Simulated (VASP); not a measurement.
Crystal: BiO.

```xyz
2
Lattice="1.9999 1.1546 3.1223 -1.9999 1.1546 3.1223 0.0000 -2.3093 3.1223" Properties=species:S:1:pos:R:3 pbc="T T T"
Bi    0.0000    0.0000    0.0681
O     0.0000    0.0000    2.5078
```

The cell comes from a database or a generator and needn't be the stable form of this composition.

Base run:

* Program: VASP 6.6.1
* Functional: r2SCAN
* Potentials or basis: VASP PAW PBE potentials, release 64 (Bi_d, O)
* Cutoff: 520 eV
* k mesh: 6 × 6 × 6
* Occupations: gaussian, width 0.1 eV
* Spin: no spin polarisation

Its results: band gap on the k mesh none (metal or under the smearing width); pressure -1.6 GPa; largest force 0.023 eV/Å.

The run is repeated on the same cell with these changes: functional from r2SCAN to PBE; further incar settings from ALGO = Normal; EDIFF = 1e-06; NBANDS = 18 to ALGO = Fast; EDIFF = 1e-07; NBANDS = 18. What comes out?

Band gap on the k mesh none (metal or under the smearing width); pressure 0.5 GPa; largest force 0.054 eV/Å.

Caveats: spin-orbit coupling is left out, which moves the levels of the heavy elements; an odd number of electrons without spin polarisation forces a metal; a magnetic or distorted state may lie lower; the PAW data sets were made with another functional, which shifts forces and pressure a little (some runs).

Wall times with 2 atoms in the input: PBE single point, 42 s; r2SCAN single point, 1.8 min. They ran on one MPI rank of Intel Xeon Platinum 8259CL (Skylake/Cascade Lake). Launch command: `mpirun -np 1 vasp_std > vasp.out`. The times give a sense of scale, and aren't a controlled comparison. The hosts were shared with other jobs, which can slow a run.
